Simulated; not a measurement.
## KErTe2, space group R-3m: a dry run that shows the plan, step by step

Computed with the DFT code, driven from Python.

The cells in order, each with its output:

**Cell 1**
```python
import dft as az
```

**Cell 2**
```python
lattice = az.Lattice.of(
    (2.205, 1.2731, 8.09),
    (-2.205, 1.2731, 8.09),
    (0.0, -2.5461, 8.09),
)
sites = [
    ("K", (0.5, 0.5, 0.5)),
    ("Er", (0.0, 0.0, 0.0)),
    ("Te", (0.2635, 0.2635, 0.2635)),
    ("Te", (0.7365, 0.7365, 0.7365)),
]
xtal = az.Crystal(lattice=lattice)
for symbol, position in sites:
    xtal = xtal.atom(symbol, position)
xtal = xtal.moments(Er=3.9)
```

**Cell 3**
```python
xtal.resolved().tree()["lattice"]
```
Output:
```text
((2.205, 1.2731, 8.09), (-2.205, 1.2731, 8.09), (0.0, -2.5461, 8.09))
```

**Cell 4**
```python
model = (
    xtal.calculation()
    .functional("r2scan")
    .basis(21 * az.Ha)
    .accuracy("medium")
    .kpoints(6, center="gamma")
    .occupations("Methfessel-Paxton", width=0.01)
    .spin("collinear")
    .scf(max_iterations=80, extra_bands=12, algorithm="density_mixing")
)
session = model.session()
print("features:", ", ".join(session.active_features))
print("SCF threshold (eV):", session.dr2_threshold)
planned = session.plan(dry_run=True)
told = planned.describe()
for name in ("ecut_ev", "ecutrho_ev", "n_bands", "nominal_top_band", "n_pw_range", "fft_dense", "fft_smooth", "n_sym_ops", "cell_volume_ang3"):
    print(f"{name:18s} {told[name]}")
print("irreducible k-points and weights")
for k, weight in zip(told.kpoints_frac, told.kweights):
    print(f"  {k[0]:8.4f} {k[1]:8.4f} {k[2]:8.4f}  {weight:.5f}")
```
Output:
```text
DeckWarning: 8 symmetry operations that the atoms keep within the bar at which the run's group was sought (crystal.symmetry.tolerance 1.0e-5, or twice it) were not taken beside the 4 unitary ones that the detection took (of a slab, those that keep its plane). If the more symmetric cell is meant, write the vectors of [...]
DeckWarning: where an SCF of this run starts from atoms to list the orders of its open shells, Er (site 1, from 0) starts with 2.52 μB on its 4f shell and 0.52 μB on its 5d shell, in the place of the 3.90 μB that the deck gives it: its open shells can hold no more by Hund's first rule. To start from spheres of the given moment, type scf.initial_density.shell_occupations: []
features: FinerXcGrid, AnyPaw, Paw, Mgga, R2scan, FractionalOccupations, MethfesselPaxtonSmearing, CollinearSpin
SCF threshold (eV): 1e-07
ecut_ev            571.4391111657479
ecutrho_ev         2285.7564446629917
n_bands            44
nominal_top_band   32
n_pw_range         [4212, 4255]
fft_dense          [36, 36, 72]
fft_smooth         [36, 36, 72]
n_sym_ops          4
cell_volume_ang3   136.25721648
irreducible k-points and weights
    0.0000   0.0000   0.0000  0.00463
    0.0000   0.0000   0.1667  0.00926
    0.0000   0.0000   0.3333  0.00926
    0.0000   0.0000  -0.5000  0.00463
    0.0000   0.1667   0.0000  0.01852
    0.0000   0.1667   0.1667  0.01852
    0.0000   0.1667   0.3333  0.01852
    0.0000   0.1667  -0.5000  0.01852
    0.0000   0.1667  -0.3333  0.01852
    0.0000   0.1667  -0.1667  0.01852
    0.0000   0.3333   0.0000  0.01852
    0.0000   0.3333   0.1667  0.01852
    0.0000   0.3333   0.3333  0.01852
    0.0000   0.3333  -0.5000  0.01852
    0.0000   0.3333  -0.3333  0.01852
    0.0000   0.3333  -0.1667  0.01852
    0.0000  -0.5000   0.0000  0.00926
    0.0000  -0.5000   0.1667  0.01852
    0.0000  -0.5000   0.3333  0.01852
    0.0000  -0.5000  -0.5000  0.00926
    0.1667   0.1667   0.0000  0.00926
    0.1667   0.1667   0.1667  0.00926
    0.1667   0.1667   0.3333  0.00926
    0.1667   0.1667  -0.5000  0.00926
    0.1667   0.1667  -0.3333  0.00926
    0.1667   0.1667  -0.1667  0.00926
    0.1667   0.3333   0.0000  0.01852
    0.1667   0.3333   0.1667  0.01852
    0.1667   0.3333   0.3333  0.01852
    0.1667   0.3333  -0.5000  0.01852
    0.1667   0.3333  -0.3333  0.01852
    0.1667   0.3333  -0.1667  0.01852
    0.1667  -0.5000   0.0000  0.01852
    0.1667  -0.5000   0.1667  0.01852
    0.1667  -0.5000   0.3333  0.01852
    0.1667  -0.5000  -0.5000  0.01852
    0.1667  -0.5000  -0.3333  0.01852
    0.1667  -0.5000  -0.1667  0.01852
    0.1667  -0.3333   0.0000  0.01852
    0.1667  -0.3333   0.1667  0.01852
    0.1667  -0.3333   0.3333  0.01852
    0.1667  -0.3333  -0.5000  0.01852
    0.1667  -0.3333  -0.3333  0.01852
    0.1667  -0.3333  -0.1667  0.01852
    0.1667  -0.1667   0.0000  0.00926
    0.1667  -0.1667   0.1667  0.01852
    0.1667  -0.1667   0.3333  0.01852
    0.1667  -0.1667  -0.5000  0.00926
    0.3333   0.3333   0.0000  0.00926
    0.3333   0.3333   0.1667  0.00926
    0.3333   0.3333   0.3333  0.00926
    0.3333   0.3333  -0.5000  0.00926
    0.3333   0.3333  -0.3333  0.00926
    0.3333   0.3333  -0.1667  0.00926
    0.3333  -0.5000   0.0000  0.01852
    0.3333  -0.5000   0.1667  0.01852
    0.3333  -0.5000   0.3333  0.01852
    0.3333  -0.5000  -0.5000  0.01852
    0.3333  -0.5000  -0.3333  0.01852
    0.3333  -0.5000  -0.1667  0.01852
    0.3333  -0.3333   0.0000  0.00926
    0.3333  -0.3333   0.1667  0.01852
    0.3333  -0.3333   0.3333  0.01852
    0.3333  -0.3333  -0.5000  0.00926
   -0.5000  -0.5000   0.0000  0.00463
   -0.5000  -0.5000   0.1667  0.00926
   -0.5000  -0.5000   0.3333  0.00926
   -0.5000  -0.5000  -0.5000  0.00463
```

Time and hardware: the run behind this (4 atoms in its input) needed 1 s of wall time on one thread of Arm Neoverse V2. The host was shared, so the time is rough. The program was a development build.
